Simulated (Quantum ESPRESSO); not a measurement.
# GaAs (F-43m) in Quantum ESPRESSO: a series of runs

Aim: see how the results for GaAs move with the level of theory and the settings. Levels: PBE, PBE0. Tasks: single point.

Everything below comes from runs of Quantum ESPRESSO 7.5. Logs are shortened: lines on timing, memory, paths and dates and some standing lists are left out, and cuts for length are marked.

**Experimental background.**

“Evidence of valence band perturbations in GaAsN/GaAs(001): A combined variable-angle spectroscopic ellipsometry and modulated photoreflectance investigation”, 2008, arxiv:0805.2212 reports, for a bulk crystal of GaAs at 300 K: band gap 1.412 ± 0.01 eV (direct); band gap 1.418 ± 0.005 eV (direct).

How close the calculation comes is told below.

## (1) The structure

The structure is cubic, space group F-43m (No. 216). The conventional cell has a = 5.654 Å, b = 5.654 Å, c = 5.654 Å, α = 90.00°, β = 90.00°, γ = 90.00°. Around As (site symmetry -43m) lie 4 Ga at 2.45 Å. Around Ga (site symmetry -43m) lie 4 As at 2.45 Å.

## (2) Single point, PBE

Input file pw.in:

```
&CONTROL
  calculation = 'scf'
  prefix = 'pwscf'
  outdir = './tmp'
  pseudo_dir = './pseudo'
  tprnfor = .true.
  tstress = .true.
  disk_io = 'nowf'
/
&SYSTEM
  ibrav = 0
  nat = 2
  ntyp = 2
  ecutwfc = 88
  nbnd = 15
  occupations = 'smearing'
  smearing = 'fd'
  degauss = 0.00367493
/
&ELECTRONS
  conv_thr = 4d-10
  electron_maxstep = 120
  mixing_beta = 0.5
/
ATOMIC_SPECIES
As    74.9216 As_ONCV_PBE-1.2.upf
Ga    69.7230 Ga_ONCV_PBE-1.2.upf
CELL_PARAMETERS angstrom
   0.0000000000    2.8268500000    2.8268500000
   2.8268500000    0.0000000000    2.8268500000
   2.8268500000    2.8268500000    0.0000000000
ATOMIC_POSITIONS crystal
As     0.7500000000    0.7500000000    0.7500000000
Ga     0.0000000000    0.0000000000    0.0000000000
K_POINTS automatic
5 5 5 0 0 0
```

Potentials or basis: SG15 PBE 1.2.

Command:

```
$ OMP_NUM_THREADS=1 mpirun -n 2 pw.x -nk 2 -in pw.in > pw.out
```

pw.out:

```text
This program is part of the open-source Quantum ESPRESSO suite
     for quantum simulation of materials; please cite
[... 6 lines left out ...]
     using ibrav=0 with symmetry is DISCOURAGED, use correct ibrav instead

     K-points division:     npool     =       2
     Subspace diagonalization in iterative solution of the eigenvalue problem:
     a serial algorithm will be used

     G-vector sticks info
     --------------------
     sticks:   dense  smooth     PW     G-vecs:    dense   smooth      PW
     Sum        1393    1393    397                34015    34015    5209

     Using Slab Decomposition

     bravais-lattice index     =            0
     lattice parameter (alat)  =       7.5547  a.u.
     unit-cell volume          =     304.8842 (a.u.)^3
     number of atoms/cell      =            2
     number of atomic types    =            2
     number of electrons       =        18.00
     number of Kohn-Sham states=           15
     kinetic-energy cutoff     =      88.0000  Ry
     charge density cutoff     =     352.0000  Ry
     scf convergence threshold =      4.0E-10
     mixing beta               =       0.5000
     number of iterations used =            8  plain     mixing
     Exchange-correlation= PBE
                           (   1   4   3   4   0   0   0)

     celldm(1)=   7.554690  celldm(2)=   0.000000  celldm(3)=   0.000000
     celldm(4)=   0.000000  celldm(5)=   0.000000  celldm(6)=   0.000000

     crystal axes: (cart. coord. in units of alat)
               a(1) = (   0.000000   0.707107   0.707107 )
               a(2) = (   0.707107   0.000000   0.707107 )
               a(3) = (   0.707107   0.707107   0.000000 )

     reciprocal axes: (cart. coord. in units 2 pi/alat)
               b(1) = ( -0.707107  0.707107  0.707107 )
               b(2) = (  0.707107 -0.707107  0.707107 )
               b(3) = (  0.707107  0.707107 -0.707107 )

     PseudoPot. # 1 for As read from file:
     As_ONCV_PBE-1.2.upf
     Pseudo is Norm-conserving, Zval =  5.0
     Generated using ONCVPSP code by D. R. Hamann
     Using radial grid of  602 points,  6 beta functions with:
                l(1) =   0
                l(2) =   0
                l(3) =   1
                l(4) =   1
                l(5) =   2
                l(6) =   2

     PseudoPot. # 2 for Ga read from file:
     Ga_ONCV_PBE-1.2.upf
     Pseudo is Norm-conserving, Zval = 13.0
     Generated using ONCVPSP code by D. R. Hamann
     Using radial grid of  602 points,  6 beta functions with:
                l(1) =   0
                l(2) =   0
                l(3) =   1
                l(4) =   1
                l(5) =   2
                l(6) =   2

     atomic species   valence    mass     pseudopotential
     As                5.00    74.92160     As( 1.00)
     Ga               13.00    69.72300     Ga( 1.00)

     24 Sym. Ops. (no inversion) found

   Cartesian axes

     site n.     atom                  positions (alat units)
         1        As     tau(   1) = (   1.0606602   1.0606602   1.0606602  )
         2        Ga     tau(   2) = (   0.0000000   0.0000000   0.0000000  )

     number of k points=    10  Fermi-Dirac smearing, width (Ry)=  0.0037
                       cart. coord. in units 2pi/alat
        k(    1) = (   0.0000000   0.0000000   0.0000000), wk =   0.0160000
        k(    2) = (   0.1414214   0.1414214  -0.1414214), wk =   0.1280000
        k(    3) = (   0.2828427   0.2828427  -0.2828427), wk =   0.1280000
        k(    4) = (   0.2828427  -0.0000000   0.0000000), wk =   0.0960000
        k(    5) = (   0.4242641   0.1414214  -0.1414214), wk =   0.3840000
        k(    6) = (  -0.1414214  -0.4242641   0.4242641), wk =   0.3840000
        k(    7) = (   0.0000000  -0.2828427   0.2828427), wk =   0.1920000
        k(    8) = (   0.5656854  -0.0000000   0.0000000), wk =   0.0960000
        k(    9) = (   0.0000000  -0.5656854   0.5656854), wk =   0.1920000
        k(   10) = (  -0.1414214  -0.4242641   0.7071068), wk =   0.3840000

     Dense  grid:    34015 G-vectors     FFT dimensions: (  45,  45,  45)

     Initial potential from superposition of free atoms

     starting charge      17.8922, renormalised to      18.0000
     Starting wfcs are random

     Self-consistent Calculation

     iteration #  1     ecut=    88.00 Ry     beta= 0.50
     Davidson diagonalization with overlap
     ethr =  1.00E-02,  avg # of iterations = 11.1

     Threshold (ethr) on eigenvalues was too large:
     Diagonalizing with lowered threshold

     Davidson diagonalization with overlap
     ethr =  4.84E-04,  avg # of iterations =  2.5

     total energy              =    -144.00700584 Ry
     estimated scf accuracy    <       0.07691028 Ry

     iteration #  2     ecut=    88.00 Ry     beta= 0.50
     Davidson diagonalization with overlap
     ethr =  4.27E-04,  avg # of iterations =  2.0

     total energy              =    -144.02250893 Ry
     estimated scf accuracy    <       0.00630811 Ry

     iteration #  3     ecut=    88.00 Ry     beta= 0.50
     Davidson diagonalization with overlap
     ethr =  3.50E-05,  avg # of iterations =  2.6

     total energy              =    -144.02286880 Ry
     estimated scf accuracy    <       0.00132417 Ry

     iteration #  4     ecut=    88.00 Ry     beta= 0.50
     Davidson diagonalization with overlap
     ethr =  7.36E-06,  avg # of iterations =  2.2

     total energy              =    -144.02291657 Ry
     estimated scf accuracy    <       0.00001457 Ry

     iteration #  5     ecut=    88.00 Ry     beta= 0.50
     Davidson diagonalization with overlap
     ethr =  8.10E-08,  avg # of iterations =  4.1

     total energy              =    -144.02292210 Ry
     estimated scf accuracy    <       0.00000212 Ry

     iteration #  6     ecut=    88.00 Ry     beta= 0.50
     Davidson diagonalization with overlap
     ethr =  1.18E-08,  avg # of iterations =  2.0

     total energy              =    -144.02292245 Ry
     estimated scf accuracy    <       0.00000005 Ry

     iteration #  7     ecut=    88.00 Ry     beta= 0.50
     Davidson diagonalization with overlap
     ethr =  2.85E-10,  avg # of iterations =  2.0

     total energy              =    -144.02292247 Ry
     estimated scf accuracy    <       0.00000002 Ry

     iteration #  8     ecut=    88.00 Ry     beta= 0.50
     Davidson diagonalization with overlap
     ethr =  9.96E-11,  avg # of iterations =  2.0

     total energy              =    -144.02292248 Ry
     estimated scf accuracy    <          6.7E-10 Ry

     iteration #  9     ecut=    88.00 Ry     beta= 0.50
     Davidson diagonalization with overlap
     ethr =  3.75E-12,  avg # of iterations =  2.2

     End of self-consistent calculation

          k = 0.0000 0.0000 0.0000 (  4279 PWs)   bands (ev):

    -7.6093  -7.6093  -7.6093  -7.5311  -7.5311  -5.4916   7.2231   7.2231
     7.2231   7.7303  10.9462  10.9462  10.9462  14.8201  17.3693

          k = 0.1414 0.1414-0.1414 (  4249 PWs)   bands (ev):

    -7.6389  -7.6013  -7.6013  -7.5312  -7.5312  -5.0374   3.9232   6.7214
     6.7214   8.7959  11.6432  11.6432  12.3804  16.1956  16.1956

          k = 0.2828 0.2828-0.2828 (  4248 PWs)   bands (ev):

    -7.6803  -7.5913  -7.5913  -7.5282  -7.5282  -3.9935   1.0810   6.1608
     6.1608   8.2912  11.8873  11.8873  14.9556  16.5001  17.8067

          k = 0.2828-0.0000 0.0000 (  4252 PWs)   bands (ev):

    -7.6543  -7.5929  -7.5929  -7.5387  -7.5267  -4.8850   3.9505   5.9275
     5.9275   9.5241  10.5163  13.0111  13.0111  14.4844  17.5733

          k = 0.4243 0.1414-0.1414 (  4243 PWs)   bands (ev):

    -7.6859  -7.5841  -7.5808  -7.5408  -7.5241  -3.9942   1.7364   4.7904
     5.3998   9.5942  11.3297  12.9689  13.6949  17.1203  18.5592

          k =-0.1414-0.4243 0.4243 (  4265 PWs)   bands (ev):

    -7.6929  -7.5847  -7.5803  -7.5334  -7.5285  -3.4663   0.7813   4.0232
     5.6391   9.6544  12.0628  13.1081  14.9452  16.3615  17.3265

          k = 0.0000-0.2828 0.2828 (  4239 PWs)   bands (ev):

    -7.6692  -7.5918  -7.5900  -7.5341  -7.5291  -4.3585   2.4169   4.5715
     6.4428   9.9433  12.1558  12.1726  12.8455  15.2720  17.8409

          k = 0.5657-0.0000 0.0000 (  4248 PWs)   bands (ev):

    -7.7100  -7.5653  -7.5653  -7.5538  -7.5195  -3.4159   1.0172   4.7104
     4.7104   8.6361   9.3180  16.3644  16.3644  17.0474  19.9208

          k = 0.0000-0.5657 0.5657 (  4246 PWs)   bands (ev):

    -7.7104  -7.5707  -7.5649  -7.5481  -7.5225  -2.9878   0.5220   3.5719
     4.8180   9.0300  10.9676  15.6328  15.8325  16.5456  18.3827

          k =-0.1414-0.4243 0.7071 (  4261 PWs)   bands (ev):

    -7.7014  -7.5797  -7.5689  -7.5419  -7.5259  -3.2099   0.8489   3.6345
     4.5651  11.0943  11.4173  12.3575  15.3943  16.6931  18.4663

     the Fermi energy is     7.5043 ev

!    total energy              =    -144.02292248 Ry
     estimated scf accuracy    <          6.2E-11 Ry
     smearing contrib. (-TS)   =      -0.00000771 Ry
     internal energy E=F+TS    =    -144.02291477 Ry

     The total energy is F=E-TS. E is the sum of the following terms:
     one-electron contribution =     -82.67011944 Ry
     hartree contribution      =      52.91821289 Ry
     xc contribution           =     -21.26089289 Ry
     ewald contribution        =     -93.01011532 Ry

     convergence has been achieved in   9 iterations

     Forces acting on atoms (cartesian axes, Ry/au):

     atom    1 type  1   force =     0.00000000   -0.00000000   -0.00000000
     atom    2 type  2   force =    -0.00000000   -0.00000000    0.00000000

     Total force =     0.000000     Total SCF correction =     0.000000

     Computing stress (Cartesian axis) and pressure

          total   stress  (Ry/bohr**3)                   (kbar)     P=       35.11
   0.00023868   0.00000000   0.00000000           35.11        0.00        0.00
   0.00000000   0.00023868   0.00000000            0.00       35.11        0.00
   0.00000000   0.00000000   0.00023868            0.00        0.00       35.11

=------------------------------------------------------------------------------=
   JOB DONE.
=------------------------------------------------------------------------------=
```

Run time: 6.5 s. Hardware: 2 MPI ranks of Arm Neoverse V2, shared host; peak memory 0.16 GiB.

What came out:

```yaml
Free_energy: -1959.5317 eV
Pressure: 3.5 GPa
Band_gap_on_the_k_mesh: 0.51 eV, direct
```

Levels at points of the mesh, in eV from the valence-band top:
| k point | band 6 | band 7 | band 8 | band 9 | band 10 | band 11 | band 12 | band 13 |
| --- | --- | --- | --- | --- | --- | --- | --- | --- |
| (0.00, 0.00, 0.00) | -12.71 | 0.00 | 0.00 | 0.00 | 0.51 | 3.72 | 3.72 | 3.72 |

[end of part 1 of 2]
